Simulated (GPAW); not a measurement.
Runs of GPAW 26.7.0 on Sc. Symmetry: P6_3/mmc, No. 194, hexagonal system. The conventional cell has a = 3.309 Å, b = 3.309 Å, c = 5.273 Å, α = 90.00°, β = 90.00°, γ = 120.00°. Sc (site symmetry -6m2) has 12 Sc at 3.26 to 3.31 Å as nearest neighbours. 

```csv
task,level,potentials or basis,U,cell,band path,band points,optimizer,fmax,max steps,pressure (GPa)
band structure,LDA,"PAW data sets generated in the run's folder for this functional, pw",-,as given,"GMKGALHA,LM,KH",100,-,-,-,-5.4
relaxation of cell and atoms,PBE+D4,"GPAW PAW data sets (gpaw-data 1.2.1), pw",-,relaxed,-,-,BFGS,0.02 eV/Å,40,-0.1
band structure,M06-L,"GPAW PAW data sets (gpaw-data 1.2.1), pw",-,as given,"GMKGALHA,LM,KH",60,-,-,-,-1.2
band structure,PBE+U,"GPAW PAW data sets (gpaw-data 1.2.1), pw",Sc d U = 4.5 eV,as given,"GMKGALHA,LM,KH",60,-,-,-,(a)
```

Alike in all rows: no spin polarisation; k mesh 7 × 7 × 4; cutoff (eV) 600; smearing fermi-dirac 0.05 eV.

Problem. Estimate the missing entries.

Solution. (a) 6.4.

Caveats: the real-space grid changes only in steps as the cell moves (some runs); pairwise dispersion overbinds metals, which lowers pressure and volume (some runs); the PAW data sets were made with another functional, which shifts forces and pressure a little (some runs); U without spin polarisation on a metal has little footing (some runs); the U is typed as a test and isn't derived for this compound (some runs).

Wall times with 2 atoms in the input: PBE+U band structure, 45 s; LDA band structure, 63 s; PBE+D4 cell relaxation, 95 s; M06-L band structure, 5 min. They ran on one thread of Arm Neoverse V1. The times give a sense of scale, and aren't a controlled comparison. The hosts were shared with other jobs, which can slow a run.
